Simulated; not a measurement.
## Elastic constants of ZnPt at 2 GPa (stress–strain coefficients): input and output

The calculation used DFT PBEsol, scalar-relativistic, plane waves, PAW.

Launched with:
```bash
dft run input.yaml --threads 1 --pin off --max-ram 3072MiB --backend cpu --events-out ev --progress --plain --runs-dir out
```

Input (bare energies are in eV):
```yaml
crystal:
  lattice:
    - [2.8247986627, 0.0, 0.0]
    - [0.0, 2.8247986627, 0.0]
    - [0.0, 0.0, 3.4656851108]
  atoms:
    - { symbol: Zn, position: [0.5, 0.5, 0.5] }
    - { symbol: Pt, position: [0.0, 0.0, 0.0] }
basis:
  ecutwfc: 420
kpoints:
  mp_grid: { grid: [14, 14, 12] }
hamiltonian:
  xc: pbesol
scf:
  occupations: { method: fermi_dirac, width: 0.15 }
output:
  forces: true
  stress: true
  eigenvalues: true
elastic:
  mode: relaxed_ion
  amplitude: 0.005
```

From the output:
```
--- Elastic constants: 4 strain directions × 4 members + reference (group order 16) ---
  dense FFT box of the reference and of every strained cell: 20×20×24
  strains applied: 11, 33, 23, 12; error gains: componentwise 1.00 (the most a stress slope's error grows in a printed constant), spectral 1.41 (1 for all six strains in a standard setting)
  C = ∂σ_k/∂η_j (tension-positive GPa; Voigt order 11 22 33 23 13 12):
       353.531    117.503    182.186      0.000      0.000     -0.000
       117.503    353.531    182.186      0.000      0.000     -0.000
       182.154    182.154    250.950      0.000      0.000     -0.000
         0.000      0.000      0.000     94.234      0.000      0.000
         0.000      0.000      0.000      0.000     94.234      0.000
        -0.000     -0.000      0.000      0.000      0.000     63.918
  reference stress σ⁰ (GPa):     -2.002     -2.002     -1.999     -0.000     -0.000     -0.000
  C* (energy form; C + prestress term) asymmetry max|C*_kj − C*_jk| = 2.943e-2 GPa — a small one proves nothing (zero by symmetry where the batch's group is 432, −43m or m−3m); a large one is finite-difference/SCF noise where every solve ...
  moduli (Voigt/Reuss/Hill, GPa): K = 213.52/212.21/212.87   G = 82.22/71.37/76.80   E = 205.66   ν = 0.339
  mechanically stable: yes (min eigenvalue of sym C = 63.92 GPa)
  strain η (Voigt 11):  stress-route row diagonal C_11 = 353.53 GPa, energy-path curvature d²(F+E_count+ΔE)/dδ²/Ω₀ = 353.55 GPa
    cells at ±δ against ±2δ: C11 353.68 and 354.11 GPa, apart by 0.12 % of the column's largest entry
         δ    σ_11 (GPa) F (eV) n_scf n_hpsi n_pw
    -1.000e-2      -5.7245      -15665.8740886       8  159951    554   relax 0 steps, max|allowed force component| 3.16e-30 eV/Å
    -5.000e-3      -3.8155      -15665.8781990       5  144704    556   relax 0 steps, max|allowed force component| 3.16e-30 eV/Å
     5.000e-3      -0.2788      -15665.8816819       5  160827    556   relax 0 steps, max|allowed force component| 3.35e-30 eV/Å
     1.000e-2       1.3578      -15665.8812084       7  144636    560   relax 0 steps, max|allowed force component| 2.45e-29 eV/Å
  strain η (Voigt 33):  stress-route row diagonal C_33 = 250.95 GPa, energy-path curvature d²(F+E_count+ΔE)/dδ²/Ω₀ = 250.78 GPa
    cells at ±δ against ±2δ: C33 250.98 and 251.08 GPa, apart by 0.04 % of the column's largest entry
         δ    σ_33 (GPa) F (eV) n_scf n_hpsi n_pw
    -1.000e-2      -4.5738      -15665.8750427       9  108066    552   relax 0 steps, max|allowed force component| 3.06e-30 eV/Å
    -5.000e-3      -3.2698      -15665.8784303       4   71753    552   relax 0 steps, max|allowed force component| 1.38e-30 eV/Å
     5.000e-3      -0.7600      -15665.8818934       4   70204    560   relax 0 steps, max|allowed force component| 3.87e-29 eV/Å
     1.000e-2       0.4478      -15665.8820258       7   93892    564   relax 0 steps, max|allowed force component| 6.90e-31 eV/Å
  strain η (Voigt 23):  stress-route row diagonal C_44 = 94.23 GPa, energy-path curvature d²(F+E_count+ΔE)/dδ²/Ω₀ = 95.22 GPa
    cells at ±δ against ±2δ: C44 94.24 and 94.24 GPa, apart by 0.01 % of the column's largest entry
         δ    σ_23 (GPa) F (eV) n_scf n_hpsi n_pw
    -1.000e-2      -0.9424      -15665.8798781       7  233563    558   relax 0 steps, max|allowed force component| 0.00e0 eV/Å
    -5.000e-3      -0.4712      -15665.8804966       4  212312    556   relax 0 steps, max|allowed force component| 0.00e0 eV/Å
     5.000e-3       0.4712      -15665.8804966       4  208032    556   relax 0 steps, max|allowed force component| 0.00e0 eV/Å
     1.000e-2       0.9424      -15665.8798781       6  206087    558   relax 0 steps, max|allowed force component| 0.00e0 eV/Å
  strain η (Voigt 12):  stress-route row diagonal C_66 = 63.92 GPa, energy-path curvature d²(F+E_count+ΔE)/dδ²/Ω₀ = 64.85 GPa
    cells at ±δ against ±2δ: C66 63.92 and 63.93 GPa, apart by 0.01 % of the column's largest entry
         δ    σ_12 (GPa) F (eV) n_scf n_hpsi n_pw
    -1.000e-2      -0.6393      -15665.8801397       7  134900    554   relax 0 steps, max|allowed force component| 1.38e-29 eV/Å
    -5.000e-3      -0.3196      -15665.8805625       4  123722    556   relax 0 steps, max|allowed force component| 0.00e0 eV/Å
     5.000e-3       0.3196      -15665.8805625       4  121417    556   relax 0 steps, max|allowed force component| 3.35e-30 eV/Å
     1.000e-2       0.6393      -15665.8801397       6  130165    554   relax 0 steps, max|allowed force component| 4.10e-29 eV/Å
```

Time: 2.6 min on 1 thread of Arm Neoverse V2, on a shared host, peak memory 0.6 GiB.

In a metal, frequencies and elastic constants depend on the k mesh and the smearing, soft modes and shear constants most. Spin–orbit coupling is left out, which can shift energies with elements as heavy as these.